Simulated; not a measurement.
# Na₃YCl₆: computed properties

The calculation used DFT PBE, scalar-relativistic, plane waves, PAW.

Settings: cutoff 420 eV, Γ-centred mesh 6×6×6 on the computed 10-atom cell, Gaussian smearing of 0.02 eV; no spin polarisation.

The structure is relaxed at this level of theory with its symmetry kept. Whether it is the stable form of this composition wasn't checked.

```
Na Y Cl
1.0
     3.56132    2.05613    6.28787
    -3.56132    2.05613    6.28787
     0.00000   -4.11226    6.28787
Na Y Cl
3 1 6
Direct
  0.80133 0.80133 0.80133
  0.50000 0.50000 0.50000
  0.19867 0.19867 0.19867
  0.00000 0.00000 0.00000
  0.21973 0.62964 0.89340
  0.89340 0.21973 0.62964
  0.62964 0.89340 0.21973
  0.37036 0.10660 0.78027
  0.10660 0.78027 0.37036
  0.78027 0.37036 0.10660
```

```
Space group                                                                                                                                                                                                                         : R-3 (No. 148)
Volume per atom                                                                                                                                                                                                                     : 27.63 Å³
Formation energy from the elements' standard states (uncorrected)                                                                                                                                                                   : -2.054 eV/atom
Kohn–Sham band gap                                                                                                                                                                                                                  : 5.29 eV, indirect from (0.083, 0.188, 0.281) to L (the valley at (-0.491, 0.000, -0.509) lies within 0.03 eV, so the order isn't resolved)
Löwdin character of the top 1 eV of the valence band                                                                                                                                                                                : Cl 3p 97 %
Löwdin character of the lowest 1 eV of the conduction band                                                                                                                                                                          : Y 4d 77 %, Cl 3p 10 %, unprojected 5 %
Electron masses at the edge by Cartesian direction of the computed cell, whose vectors are (3.561, 2.056, 6.288), (-3.561, 2.056, 6.288), (0.000, -4.112, 6.288) Å (m_e; degenerate bands sorted by energy; no spin-orbit coupling) : x: 5.0; y: 2.5; z: 2.3
Hole masses at the edge by Cartesian direction of the computed cell, whose vectors are (3.561, 2.056, 6.288), (-3.561, 2.056, 6.288), (0.000, -4.112, 6.288) Å (m_e; degenerate bands sorted by energy; no spin-orbit coupling)     : x: 3.2; y: 4.0; z: 3.2
Bulk modulus                                                                                                                                                                                                                        : 19.5 GPa
Its pressure derivative                                                                                                                                                                                                             : 4.8
Electronic dielectric constant xx, yy, zz of the computed cell, whose vectors are (3.561, 2.056, 6.288), (-3.561, 2.056, 6.288), (0.000, -4.112, 6.288) Å (independent particles)                                                   : 2.9, 2.9, 3.0
Bader charges (e)                                                                                                                                                                                                                   : Na (2 in the cell) 0.88, Na (1 in the cell) 0.88, Y (1 in the cell) 2.12, Cl (6 in the cell) -0.79
```

Time and hardware: 15 of the runs behind this took 2.2 s to 7.1 min of wall time each (median 52 s), on 1 to 2 threads of Arm Neoverse V2 (where recorded). Of these: PBE fixed-volume relaxation (7 runs), 49 to 87 s each on 2 threads; PBE cell relaxation, 82 s on 2 threads; PBE single point, 1.9 min on 2 threads. Launch command of the longest: `dft run input.yaml --threads 2 --pin off --max-ram 5120MiB --backend cpu --events-out ev --progress --plain --runs-dir out`. Each time covers all that its run computed. Some hosts were shared, and the program was a development build.
